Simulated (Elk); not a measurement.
## TiCl2: levels along high-symmetry lines

```
Ti Cl
1.0
     3.56100    0.00000    0.00000
    -1.78050    3.08392    0.00000
     0.00000    0.00000    5.87500
Ti Cl
1 2
Cartesian
  0.0000 0.0000 0.0000
  0.0000 2.0559 1.4688
  1.7805 1.0280 4.4062
```

Atoms are numbered in the order listed.

Conventional cell: a = 3.561 Å, b = 3.561 Å, c = 5.875 Å, α = 90.00°, β = 90.00°, γ = 120.00°. Ti (atom 1) is surrounded by 6 Cl at 2.53 Å. Around Cl (atom 2) lie 3 Ti at 2.53 Å.

The geometry is COD entry 9009121, unchecked; take it as a test cell. Its inner coordinates are ideal values, not refined ones.

Level of theory: Elk 11.2.3 with local patches, DFT, PBE, all-electron APW+lo, Dirac cores, scalar-relativistic bands.

Settings: a Γ-centred 9×9×5 k mesh, Fermi–Dirac smearing of 0.0544 eV, R·Kmax = 8 on the mean sphere radius, lmax = 10, no spin polarisation; Elk's stock basis has no local orbital for empty d or f shells, so empty levels can lie too high; no run of a second program bears this one out, and levels, gaps and moments can depend on Elk's basis and start.

Points in fractions of the reciprocal vectors of this cell: Γ (0, 0, 0), M (0.5, 0, 0), K (0.333, 0.333, 0), A (0, 0, 0.5), L (0.5, 0, 0.5), H (0.333, 0.333, 0.5). The path joins them by straight lines in the order Γ–M–K–Γ–A–L–H–A–L; legs that retrace an earlier one aren't tabulated. Energies are in eV from the Fermi level.

Problem. Is there a gap?

Solution. none: bands cross the Fermi level, a metal.

Problem. List the levels between -5 and 5 eV at the symmetry points.

Solution. 
Γ: -4.21 (×3), -0.10 (×2), 0.05, 1.33 (×2), 2.35, 3.82
M: -0.82, 0.86, 1.00, 1.77, 2.02, 4.39
K: 0.39, 0.51 (×2), 1.62 (×2)
A: -4.32 (×2), -0.12 (×2), 0.15, 1.47 (×2), 3.84, 3.95
L: -4.95, -4.95, -0.83, 0.86, 0.99, 1.60, 2.11, 3.76, 4.57
H: 0.41 (×2), 0.44, 1.89 (×2)

The Elk run behind this (3 atoms in its input) took 84 s (wall time) on one thread (processor not recorded). The command was `OMP_NUM_THREADS=1 elk`.
